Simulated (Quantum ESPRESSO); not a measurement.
# CaS (Oldhamite) (Fm-3m) in Quantum ESPRESSO: further runs, part 2 of 2

Quantum ESPRESSO 7.5. The steps go on from the part before.

### 3 Single point, LDA, 21.60 Å³/atom

pw.in reads:

```
&CONTROL
  calculation = 'scf'
  prefix = 'pwscf'
  outdir = './tmp'
  pseudo_dir = './pseudo'
  tstress = .true.
  disk_io = 'nowf'
/
&SYSTEM
  ibrav = 0
  nat = 2
  ntyp = 2
  ecutwfc = 45
  ecutrho = 360
  nbnd = 14
  occupations = 'smearing'
  smearing = 'fd'
  degauss = 0.00367493
/
&ELECTRONS
  conv_thr = 4d-10
  electron_maxstep = 120
  mixing_beta = 0.5
/
ATOMIC_SPECIES
Ca    40.0780 ca_lda_v1.uspp.F.UPF
S     32.0600 s_lda_v1.4.uspp.F.UPF
CELL_PARAMETERS angstrom
   0.0000000000    2.7849633071    2.7849633071
   2.7849633071    0.0000000000    2.7849633071
   2.7849633071    2.7849633071    0.0000000000
ATOMIC_POSITIONS crystal
Ca     0.0000000000    0.0000000000    0.0000000000
S      0.5000000000    0.5000000000    0.5000000000
K_POINTS automatic
8 8 8 0 0 0
```

Potentials or basis: GBRV 1.5 LDA.

Command:

```sh
$ OMP_NUM_THREADS=1 mpirun -n 2 pw.x -nk 2 -in pw.in > pw.out
```

It took 7 s on 2 MPI ranks of Arm Neoverse V2, shared host; peak memory 0.22 GiB.

It converged, with:

```yaml
Free_energy: -1351.5008 eV
Pressure: -0.3 GPa
Band_gap_on_the_k_mesh: 1.98 eV, indirect (least direct gap 2.85 eV)
```

### 4 Single point, LDA, 22.06 Å³/atom

pw.in: that of step 3 with these lines changed.

```diff
@@ -28,5 +28,5 @@
 CELL_PARAMETERS angstrom
-   0.0000000000    2.7849633071    2.7849633071
-   2.7849633071    0.0000000000    2.7849633071
-   2.7849633071    2.7849633071    0.0000000000
+   0.0000000000    2.8045763709    2.8045763709
+   2.8045763709    0.0000000000    2.8045763709
+   2.8045763709    2.8045763709    0.0000000000
 ATOMIC_POSITIONS crystal
```

Command:

```sh
$ OMP_NUM_THREADS=1 mpirun -n 2 pw.x -nk 2 -in pw.in > pw.out
```

It took 9.6 s on 2 MPI ranks of Arm Neoverse V2, shared host; peak memory 0.22 GiB.

The run converged. Its results:

```yaml
Free_energy: -1351.4957 eV
Pressure: -1.6 GPa
Band_gap_on_the_k_mesh: 2.04 eV, indirect (least direct gap 2.89 eV)
```

### 5 Single point, LDA, 22.52 Å³/atom

pw.in: that of step 4 with these lines changed.

```diff
@@ -28,5 +28,5 @@
 CELL_PARAMETERS angstrom
-   0.0000000000    2.8045763709    2.8045763709
-   2.8045763709    0.0000000000    2.8045763709
-   2.8045763709    2.8045763709    0.0000000000
+   0.0000000000    2.8239188882    2.8239188882
+   2.8239188882    0.0000000000    2.8239188882
+   2.8239188882    2.8239188882    0.0000000000
 ATOMIC_POSITIONS crystal
```

Command:

```sh
$ OMP_NUM_THREADS=1 mpirun -n 2 pw.x -nk 2 -in pw.in > pw.out
```

It took 10 s on 2 MPI ranks of Arm Neoverse V2, shared host; peak memory 0.22 GiB.

The run converged. Its results:

| Item | Value |
| --- | --- |
| Free energy | -1351.4832 eV |
| Pressure | -2.8 GPa |
| Band gap on the k mesh | 2.09 eV, indirect (least direct gap 2.93 eV) |

### 6 Single point, LDA, 22.98 Å³/atom

pw.in: that of step 5 with these lines changed.

```diff
@@ -28,5 +28,5 @@
 CELL_PARAMETERS angstrom
-   0.0000000000    2.8239188882    2.8239188882
-   2.8239188882    0.0000000000    2.8239188882
-   2.8239188882    2.8239188882    0.0000000000
+   0.0000000000    2.8430000000    2.8430000000
+   2.8430000000    0.0000000000    2.8430000000
+   2.8430000000    2.8430000000    0.0000000000
 ATOMIC_POSITIONS crystal
```

Potentials or basis: GBRV 1.5 LDA.

Command:

```sh
$ OMP_NUM_THREADS=1 mpirun -n 2 pw.x -nk 2 -in pw.in > pw.out
```

Run time: 10 s. Hardware: 2 MPI ranks of Arm Neoverse V2, shared host; peak memory 0.22 GiB.

Results (log left out):

```
Free energy            : -1351.4642 eV
Pressure               : -3.9 GPa
Band gap on the k mesh : 2.14 eV, indirect (least direct gap 2.97 eV)
```

### 7 Single point, LDA, 23.44 Å³/atom

pw.in: that of step 6 with these lines changed.

```diff
@@ -28,5 +28,5 @@
 CELL_PARAMETERS angstrom
-   0.0000000000    2.8430000000    2.8430000000
-   2.8430000000    0.0000000000    2.8430000000
-   2.8430000000    2.8430000000    0.0000000000
+   0.0000000000    2.8618283633    2.8618283633
+   2.8618283633    0.0000000000    2.8618283633
+   2.8618283633    2.8618283633    0.0000000000
 ATOMIC_POSITIONS crystal
```

Command:

```sh
$ OMP_NUM_THREADS=1 mpirun -n 2 pw.x -nk 2 -in pw.in > pw.out
```

Wall time 11 s (2 MPI ranks of Arm Neoverse V2, shared host); peak memory 0.24 GiB.

Results (log left out):

```yaml
Free_energy: -1351.4392 eV
Pressure: -4.8 GPa
Band_gap_on_the_k_mesh: 2.19 eV, indirect (least direct gap 3.00 eV)
```

### 8 Single point, LDA, 23.90 Å³/atom

pw.in: that of step 7 with these lines changed.

```diff
@@ -28,5 +28,5 @@
 CELL_PARAMETERS angstrom
-   0.0000000000    2.8618283633    2.8618283633
-   2.8618283633    0.0000000000    2.8618283633
-   2.8618283633    2.8618283633    0.0000000000
+   0.0000000000    2.8804121851    2.8804121851
+   2.8804121851    0.0000000000    2.8804121851
+   2.8804121851    2.8804121851    0.0000000000
 ATOMIC_POSITIONS crystal
```

Command:

```sh
$ OMP_NUM_THREADS=1 mpirun -n 2 pw.x -nk 2 -in pw.in > pw.out
```

It took 11 s on 2 MPI ranks of Arm Neoverse V2, shared host; peak memory 0.24 GiB.

It converged, with:

| Item | Value |
| --- | --- |
| Free energy | -1351.4090 eV |
| Pressure | -5.7 GPa |
| Band gap on the k mesh | 2.23 eV, indirect (least direct gap 3.02 eV) |

### 9 Single point, LDA, 24.36 Å³/atom

pw.in: that of step 8 with these lines changed.

```diff
@@ -28,5 +28,5 @@
 CELL_PARAMETERS angstrom
-   0.0000000000    2.8804121851    2.8804121851
-   2.8804121851    0.0000000000    2.8804121851
-   2.8804121851    2.8804121851    0.0000000000
+   0.0000000000    2.8987592541    2.8987592541
+   2.8987592541    0.0000000000    2.8987592541
+   2.8987592541    2.8987592541    0.0000000000
 ATOMIC_POSITIONS crystal
```

Potentials or basis: GBRV 1.5 LDA.

Command:

```sh
$ OMP_NUM_THREADS=1 mpirun -n 2 pw.x -nk 2 -in pw.in > pw.out
```

It took 11 s on 2 MPI ranks of Arm Neoverse V2, shared host; peak memory 0.24 GiB.

Results (log left out):

| Property | Result |
| --- | --- |
| Free energy | -1351.3742 eV |
| Pressure | -6.5 GPa |
| Band gap on the k mesh | 2.27 eV, indirect (least direct gap 3.05 eV) |

### 10 Equation of state, LDA

Potentials or basis: GBRV 1.5 LDA.

This step only gathers the single runs of the series.

Results:

```
Equilibrium volume : 21.53 Å³/atom (rough: see the caveat)
Bulk modulus       : 68 GPa (rough)
```

Energy against volume, from the lowest point:
| volume (Å³/atom) | energy (meV/atom) |
| --- | --- |
| 21.600 | 0.00 |
| 22.060 | 2.60 |
| 22.519 | 8.84 |
| 22.979 | 18.34 |
| 23.439 | 30.82 |
| 23.898 | 45.93 |
| 24.358 | 63.33 |

Caveat: the minimum lies near or beyond the end of the volumes run.

### 11 Band structure, LDA

pw.in: that of step 9 with these lines changed.

```diff
@@ -5,4 +5,5 @@
   pseudo_dir = './pseudo'
+  tprnfor = .true.
   tstress = .true.
-  disk_io = 'nowf'
+  disk_io = 'low'
 /
@@ -28,5 +29,5 @@
 CELL_PARAMETERS angstrom
-   0.0000000000    2.8987592541    2.8987592541
-   2.8987592541    0.0000000000    2.8987592541
-   2.8987592541    2.8987592541    0.0000000000
+   0.0000000000    2.8430000000    2.8430000000
+   2.8430000000    0.0000000000    2.8430000000
+   2.8430000000    2.8430000000    0.0000000000
 ATOMIC_POSITIONS crystal
```

bands.in reads:

```
&CONTROL
  calculation = 'bands'
  prefix = 'pwscf'
  outdir = './tmp'
  pseudo_dir = './pseudo'
  disk_io = 'low'
  verbosity = 'high'
/
&SYSTEM
  ibrav = 0
  nat = 2
  ntyp = 2
  ecutwfc = 45
  ecutrho = 360
  nbnd = 14
  occupations = 'smearing'
  smearing = 'fd'
  degauss = 0.00367493
/
&ELECTRONS
  conv_thr = 1d-08
  electron_maxstep = 120
  mixing_beta = 0.5
  diago_full_acc = .true.
  startingwfc = 'random'
/
ATOMIC_SPECIES
Ca    40.0780 ca_lda_v1.uspp.F.UPF
S     32.0600 s_lda_v1.4.uspp.F.UPF
CELL_PARAMETERS angstrom
   0.0000000000    2.8430000000    2.8430000000
   2.8430000000    0.0000000000    2.8430000000
   2.8430000000    2.8430000000    0.0000000000
ATOMIC_POSITIONS crystal
Ca     0.0000000000    0.0000000000    0.0000000000
S      0.5000000000    0.5000000000    0.5000000000
K_POINTS crystal
60
 0.0000000000  0.0000000000  0.0000000000 1
 0.0625000000  0.0000000000  0.0625000000 1
 0.1250000000  0.0000000000  0.1250000000 1
 0.1875000000  0.0000000000  0.1875000000 1
 0.2500000000  0.0000000000  0.2500000000 1
 0.3125000000  0.0000000000  0.3125000000 1
 0.3750000000  0.0000000000  0.3750000000 1
 0.4375000000  0.0000000000  0.4375000000 1
 0.5000000000  0.0000000000  0.5000000000 1
 0.5000000000  0.0625000000  0.5625000000 1
 0.5000000000  0.1250000000  0.6250000000 1
 0.5000000000  0.1875000000  0.6875000000 1
 0.5000000000  0.2500000000  0.7500000000 1
 0.4375000000  0.3125000000  0.7500000000 1
 0.3750000000  0.3750000000  0.7500000000 1
 0.3375000000  0.3375000000  0.6750000000 1
 0.3000000000  0.3000000000  0.6000000000 1
 0.2625000000  0.2625000000  0.5250000000 1
 0.2250000000  0.2250000000  0.4500000000 1
 0.1875000000  0.1875000000  0.3750000000 1
 0.1500000000  0.1500000000  0.3000000000 1
 0.1125000000  0.1125000000  0.2250000000 1
 0.0750000000  0.0750000000  0.1500000000 1
 0.0375000000  0.0375000000  0.0750000000 1
 0.0000000000  0.0000000000  0.0000000000 1
 0.0625000000  0.0625000000  0.0625000000 1
 0.1250000000  0.1250000000  0.1250000000 1
 0.1875000000  0.1875000000  0.1875000000 1
 0.2500000000  0.2500000000  0.2500000000 1
 0.3125000000  0.3125000000  0.3125000000 1
 0.3750000000  0.3750000000  0.3750000000 1
 0.4375000000  0.4375000000  0.4375000000 1
 0.5000000000  0.5000000000  0.5000000000 1
 0.5250000000  0.4500000000  0.5250000000 1
 0.5500000000  0.4000000000  0.5500000000 1
 0.5750000000  0.3500000000  0.5750000000 1
 0.6000000000  0.3000000000  0.6000000000 1
 0.6250000000  0.2500000000  0.6250000000 1
 0.5833333333  0.2500000000  0.6666666667 1
 0.5416666667  0.2500000000  0.7083333333 1
 0.5000000000  0.2500000000  0.7500000000 1
 0.5000000000  0.2857142857  0.7142857143 1
 0.5000000000  0.3214285714  0.6785714286 1
 0.5000000000  0.3571428571  0.6428571429 1
 0.5000000000  0.3928571429  0.6071428571 1
 0.5000000000  0.4285714286  0.5714285714 1
 0.5000000000  0.4642857143  0.5357142857 1
 0.5000000000  0.5000000000  0.5000000000 1
 0.4821428571  0.4821428571  0.5357142857 1
 0.4642857143  0.4642857143  0.5714285714 1
 0.4464285714  0.4464285714  0.6071428571 1
 0.4285714286  0.4285714286  0.6428571429 1
 0.4107142857  0.4107142857  0.6785714286 1
 0.3928571429  0.3928571429  0.7142857143 1
 0.3750000000  0.3750000000  0.7500000000 1
 0.6250000000  0.2500000000  0.6250000000 1
 0.5937500000  0.1875000000  0.5937500000 1
 0.5625000000  0.1250000000  0.5625000000 1
 0.5312500000  0.0625000000  0.5312500000 1
 0.5000000000  0.0000000000  0.5000000000 1
```

Command:

```sh
$ OMP_NUM_THREADS=1 mpirun -n 2 pw.x -nk 2 -in pw.in > pw.out
$ OMP_NUM_THREADS=1 mpirun -n 2 pw.x -nk 2 -in bands.in > bands.out
```

Wall time 28 s (2 MPI ranks of Arm Neoverse V2, shared host); peak memory 0.22 GiB.

Results (log left out):

```yaml
Free_energy: -1351.4642 eV
Pressure: -3.9 GPa
Band_gap_on_the_k_mesh: 2.14 eV, indirect (least direct gap 2.97 eV)
Band_gap_along_the_path: 2.14 eV, indirect (least direct gap 2.97 eV)
```

Levels at the corners of the path, in eV from the valence-band top:
```tsv
point	band 5	band 6	band 7	band 8	band 9	band 10	band 11	band 12
Γ	-11.32	0.00	0.00	0.00	3.90	3.97	3.97	3.97
X	-10.67	-2.33	-0.82	-0.82	2.14	5.47	5.77	6.65
W	-10.55	-1.83	-1.83	-1.60	4.65	4.65	5.83	6.30
K	-10.57	-2.09	-1.93	-1.05	3.49	6.15	6.27	6.28
Γ	-11.32	0.00	0.00	0.00	3.90	3.97	3.97	3.97
L	-10.47	-3.19	-1.20	-1.20	5.02	5.91	6.04	6.04
U	-10.57	-2.09	-1.93	-1.05	3.49	6.15	6.27	6.28
W	-10.55	-1.83	-1.83	-1.60	4.65	4.65	5.83	6.30
L	-10.47	-3.19	-1.20	-1.20	5.02	5.91	6.04	6.04
K	-10.57	-2.09	-1.93	-1.05	3.49	6.15	6.27	6.28
U	-10.57	-2.09	-1.93	-1.05	3.49	6.15	6.27	6.28
X	-10.67	-2.33	-0.82	-0.82	2.14	5.47	5.77	6.65
```

### 12 The reference run

An earlier run on the cell as given: functional PBEsol; potentials or basis GBRV 1.5 PBEsol; cutoff 612 eV; density cutoff 4898 eV; k mesh 8 × 8 × 8; occupations fermi-dirac, width 0.05 eV; no spin polarisation.

- Pressure: -1.7 GPa
- Band gap on the k mesh: 2.23 eV, indirect (least direct gap 3.05 eV)

### 13 The runs side by side

| task | level | potentials or basis | form of the LDA correlation | gap on the mesh (eV) | pressure (GPa) |
| --- | --- | --- | --- | --- | --- |
| band structure | PBEsol | GBRV 1.5 PBEsol | - | 2.23 | -1.7 |
| equation of state | LDA | GBRV 1.5 LDA | PZ81 | - | - |
| band structure | LDA | GBRV 1.5 LDA | PZ81 | 2.14 | -3.9 |
| single point | PBEsol | GBRV 1.5 PBEsol | - | 2.23 | -1.7 |

Alike in all rows: no spin polarisation; cell as given; k mesh 8 × 8 × 8; cutoff (eV) 612; smearing fermi-dirac 0.05 eV.

Caveats: the minimum lies near or beyond the end of the volumes run (some runs).

Total energies depend on the potentials used, so only differences within one code and one set of settings carry meaning.
